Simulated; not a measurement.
## BiTeBr: the effect of functional

BiTeBr:

```
Bi Te Br
1.0
     4.25138    0.00000    0.00000
    -2.12569    3.68180    0.00000
     0.00000    0.00000    6.71577
Bi Te Br
1 1 1
Direct
  0.00000 0.00000 0.00615
  0.33333 0.66667 0.26093
  0.66667 0.33333 0.73292
```

The cell is a database's computed one.

The cell isn't the ideal one: volume scaled by 0.96.

Alike in all runs:

* Program: an electronic-structure code
* Task: single point
* Potentials or basis: all-electron LAPW, scalar-relativistic
* Cutoff: 201 eV (chosen from the basis error)
* Basis error allowed: 0.002 eV/atom
* k mesh: 7 × 7 × 4
* Occupations: fermi-dirac, width 0.05 eV
* Spin: no spin polarisation

```tsv
functional	gap on the mesh (eV)	pressure (GPa)	largest force (eV/Å)
LDA	?	?	?
PBEsol	1.22	0.6	0.29
r2SCAN	1.58	2.0	0.34
```

Q: What does the run with functional LDA give?

A: gap on the mesh 1.15 eV; pressure -0.6 GPa; largest force 0.17 eV/Å.

Caveats: spin-orbit coupling is left out, which as a rule narrows the gap of such compounds by several tenths of an eV; an odd mesh through Γ misses points on the zone boundary, where band edges often lie; this functional lacks dispersion, which binds the layers, so the pressure and a relaxed spacing across them are unreliable (some runs).

Wall-clock times with 3 atoms in the input: LDA single point, 21 s; PBEsol single point, 21 s; r2SCAN single point, 26 s. They ran on 2 threads of Arm Neoverse V2. The times give a sense of scale, and aren't a controlled comparison. The hosts were shared, and the program was a development build.
